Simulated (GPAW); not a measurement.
# GeSe (Fm-3m) in GPAW: further runs, part 3 of 3

GPAW 26.7.0. The steps go on from the part before.

### Step 6. G0W0 quasiparticle levels, LDA

This run uses another cell than the first one, of 22.15 Å³/atom, 1.064 times its volume.

File run.py:

```python
import json
import numpy as np
from ase.dft.bandgap import bandgap
from ase.io import write
from ase.spacegroup import crystal
from gpaw import GPAW, PW
from gpaw.response.g0w0 import G0W0

# Se 4b
# Ge 4a
atoms = crystal(['Se', 'Ge'],
                basis=[[0.5, 0.0, 0.0],
                       [0.0, 0.0, 0.0]],
                spacegroup=225, setting=1,  # Fm-3m
                cellpar=[5.61690731, 5.61690731, 5.61690731, 90.0, 90.0, 90.0],
                primitive_cell=True)

calc = GPAW(mode=PW(450),
            xc='LDA',
            kpts={'size': (4, 4, 4), 'gamma': True},
            occupations={'name': 'fermi-dirac', 'width': 0.001},
            nbands=13,
            convergence={'density': 1e-06},
            maxiter=150,
            txt='gpaw.txt')
atoms.calc = calc
energy = atoms.get_potential_energy()
calc.write('gs.gpw')
write('result.traj', atoms)
print(f'Energy: {energy:.6f} eV')
print('Fermi level:', round(calc.get_fermi_level(), 4), 'eV')
print(f'Gap: {bandgap(calc)[0]:.4f} eV, direct: {bandgap(calc, direct=True)[0]:.4f} eV')

calc.diagonalize_full_hamiltonian(nbands=288)
calc.write('full.gpw', mode='all')

ibz = calc.get_ibz_k_points()
gap, vbm, cbm = bandgap(calc, output=None)
gap, direct, _ = bandgap(calc, direct=True, output=None)
gamma = int(np.abs(ibz).sum(1).argmin())
kpts = sorted({gamma, vbm[1], cbm[1], direct[1]})
gw = G0W0(calc='full.gpw',
          filename='gw',
          ecut=200,
          ecut_extrapolation=True,
          relbands=(-1, 1),
          kpts=kpts,
          integrate_gamma='1BZ',
          ppa=True)
gw.calculate()
results = {mode: {key: np.asarray(r[key]).tolist() for key in ['f', 'eps', 'vxc', 'exx', 'sigma', 'Z', 'qp', 'sigma_eskn']}
           for mode, r in gw.all_results.items()}
json.dump({'kpts': ibz[kpts].tolist(), 'results': results}, open('gw.json', 'w'))
for mode, r in results.items():
    f, qp = np.array(r['f']), np.array(r['qp'])
    print(mode, 'quasiparticle energies (eV):')
    print(qp.round(3))
    print(mode, 'gap:', round(qp[f < 0.5].min() - qp[f > 0.5].max(), 4), 'eV')
```

Potentials or basis: the program's PAW data sets (release 1.2.1) made for this functional, pw.

Run with:

```console
OMP_NUM_THREADS=1 python run.py
```

gpaw.txt:

```text
__  _  _
 | _ |_)|_||  |
 |__||  | ||/\| - 26.7.0

Input parameters:
  mode=PW(ecut=450.00000000000006),
  convergence={'density': 1e-06},
  kpts=MonkhorstPack(size=(4, 4, 4), gamma=True),
  maxiter=150,
  nbands=13,
  occupations=Occupations(name='fermi-dirac', width=0.001),
  xc=XC(name='LDA')

Diagonalizing LCAO Hamiltonian
Converting LCAO to pw mode

                Se

       Ge

Atoms  # Å, Bohr magnetons
|   | symbol |        x |        y |        z |    initial magnetic moments |
|---|--------|----------|----------|----------|-----------------------------|
| 0 |     Se | 2.808454 | 2.808454 | 2.808454 | ( 0.0000,  0.0000,  0.0000) |
| 1 |     Ge | 0.000000 | 0.000000 | 0.000000 | ( 0.0000,  0.0000,  0.0000) |

Unit cell  # Å
| periodic |        x |        y |        z |  lengths |    angles |
|----------|----------|----------|----------|----------|-----------|
|      yes | 0.000000 | 2.808454 | 2.808454 | 3.971753 | 60.000000 |
[... 191 lines left out ...]
|iter:   7| |   -9.821265c| -7.34 | -4.22 |
|iter:   8| |   -9.821265c| -7.73c| -4.61 |
|iter:   9| |   -9.821265c| -8.51c| -5.79 |
|iter:  10| |   -9.821265c| -8.86c| -6.36c|

Converged in 10 steps
Energy contributions relative to reference atoms: (reference = -123034.991355)

Energy contributions:
  Kinetic:           9.230229
  Coulomb:          -9.801491
  Zero:             -0.035031
  External:          0.000000
  Xc:               -9.214972
  Entropy:          -0.000000
  Spinorbit:         0.000000
  ----------------------------
  Free energy:      -9.821265
  Extrapolated:     -9.821265

dipole moment: (-18.541237, -18.541237, -18.541237)  # |e|*Ang

Fermi level: 6.550
Eigenvalues  # (at kpt = [0.000, 0.000, 0.000])
| band index |      eig [eV] | occ [0-2] |
|------------|---------------|-----------|
|          0 |        -8.427 |     2.000 |
|          1 |         0.890 |     2.000 |
|          2 |         4.212 |     2.000 |
|          3 |         4.212 |     2.000 |
|          4 |         4.212 |     2.000 |
|          5 |        10.535 |     0.000 |
|          6 |        10.535 |     0.000 |
|          7 |        10.535 |     0.000 |
|          8 |        12.538 |     0.000 |
|          9 |        12.538 |     0.000 |
|         10 |        12.538 |     0.000 |
|         11 |        14.951 |     0.000 |
|         12 |        14.954 |     0.000 |

Gap: 0.143 eV
Transition (v -> c):
  (s=0, k=7, n=4, [0.50, 0.50, 0.50]) -> (s=0, k=7, n=5, [0.50, 0.50, 0.50])
No difference between direct/indirect transitions
# Writing to gs.gpw (mode='')

Matrix size: 982x982
# Writing to full.gpw (mode='all')
```

stdout:

```text
Energy: -9.821265 eV
Fermi level: 6.5496 eV
Gap: 0.1434 eV, direct: 0.1434 eV
IBZ(<points: 8, symmetries: 48>)
Occupied bands: 5
Calculating eigenvalues:
  k-points: 2
  Bands: 4-5 (inclusive)
HSE06-eigenvalue shifts:
  min: -2.015 eV
  ave: 1.861 eV
  max: 5.648 eV
GW quasiparticle energies (eV):
[[[ 3.923 10.826]
  [ 6.605  6.71 ]]]
GW gap: 0.1042 eV
```

gw.w.txt:

```text
FrequencyGridDescriptor(from 0.000+0.000j to 0.000+27.211j eV, 2 points)
FrequencyGridDescriptor(from 0.000+0.000j to 0.000+27.211j eV, 2 points)

BZ k-points: Symmetries present (total): 48

64 k-points: 4 x 4 x 4 Monkhorst-Pack grid + [1/8,1/8,1/8]
8 k-points in the irreducible part of the Brillouin zone
       k-points in crystal coordinates                weights
[... 143 lines left out ...]
                                                                   GW
   4   1.000   4.212 -14.926 -16.941   1.631  -0.331   0.752   3.923
   5   0.000  10.535 -14.473  -8.825  -5.264  -0.317   0.760  10.826

k-point 1 (7): (0.500, 0.500, 0.500)                GW
band       f     eps     vxc     exx   sigma  dsigma       Z      qp
                                                                   GW
   4   1.000   6.470 -12.835 -11.560  -1.102  -0.283   0.779   6.605
   5   0.000   6.614 -15.965 -13.428  -2.413  -0.299   0.770   6.710
```

It took 14 min on 1 thread of Arm Neoverse V1, shared host; peak memory 0.38 GiB.

Results:

| Property | Result |
| --- | --- |
| Free energy | -9.8213 eV |
| Band gap on the k mesh, mean-field level | 0.14 eV, direct |
| Quasiparticle gap | 0.10 eV |
| Least direct quasiparticle gap | 0.10 eV |

Levels at points of the mesh, in eV from the valence-band top:
```
           k point  band 2  band 3  band 4  band 5  band 6  band 7  band 8  band 9
(0.00, 0.00, 0.00)   -5.58   -2.26   -2.26   -2.26    4.06    4.06    4.06    6.07
(0.50, 0.50, 0.00)   -7.39   -6.34   -4.11   -4.11    2.85    5.59    5.59    6.88
(0.50, 0.50, 0.50)   -9.52   -2.02   -2.02    0.00    0.14    0.65    0.65    9.35
```

Caveat: the k mesh is coarse (spacing up to 0.48 Å⁻¹), so the values aren't converged; the quasiparticle gap is taken among the few k points that were corrected; on this mesh the treatment of q = 0 moves the result by about a tenth of an eV; the long-wavelength limit can be off by a per cent or two.
